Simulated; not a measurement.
Crystal: Ag3Au.

```
CELL_PARAMETERS angstrom
4.11109 0.00000 0.00000
0.00000 4.11109 0.00000
0.00000 0.00000 4.11109
ATOMIC_POSITIONS crystal
Au 0.00000 0.00000 0.00000
Ag 0.50000 0.50000 0.00000
Ag 0.00000 0.50000 0.50000
Ag 0.50000 0.00000 0.50000
```

The cell comes from a database or a generator and needn't be the stable form of this composition.

```yaml
Program: an electronic-structure code
Task: single point
Functional: PBE
Potentials_or_basis: built-in PAW
Cutoff: "420 eV (not typed: the program's choice for these potentials)"
k_mesh: 7 × 7 × 7
Occupations: fermi-dirac, width 0.05 eV
Spin: no spin polarisation
```

On this cell: pressure 2.8 GPa; largest force zero by symmetry; band gap on the k mesh none (metal or under the smearing width).

The same run follows on a disturbed copy (atoms moved at random, drawn with an rms of 0.05 Å):

```
Au Ag
1.0
     4.11109    0.00000    0.00000
     0.00000    4.11109    0.00000
     0.00000    0.00000    4.11109
Au Ag
1 3
Cartesian
  -0.0134 -0.0464 0.0295
  2.0803 2.0441 0.0410
  -0.0181 2.0147 2.0258
  2.0453 -0.0119 2.0499
```

**Question.** What changes?

**Answer.** The energy (extrapolated to zero smearing) moves by +6.3 meV/atom; pressure 3.1 GPa; largest force 0.418 eV/Å; band gap on the k mesh none (metal or under the smearing width).

Forces on the atoms (eV/Å):
```
Au   0.132  0.116 -0.300
Ag  -0.230 -0.097 -0.335
Ag   0.147  0.050  0.380
Ag  -0.049 -0.069  0.255
```

Stress tensor (GPa, compression positive):
```
 3.10  0.07  0.11
 0.07  3.08 -0.03
 0.11 -0.03  3.04
```

Timing: of two timed runs behind this (PBE single point; inputs of 4 atoms), the shorter needed 1.2 s of wall time and the longer 15 s, on 2 threads of AMD EPYC 7B13 (Zen 3). Launch command: `dft run input.yaml --threads 2 --pin off --max-ram 5120MiB --backend cpu --events-out ev --progress --plain --runs-dir out`. The hosts were shared, and the program was a development build.
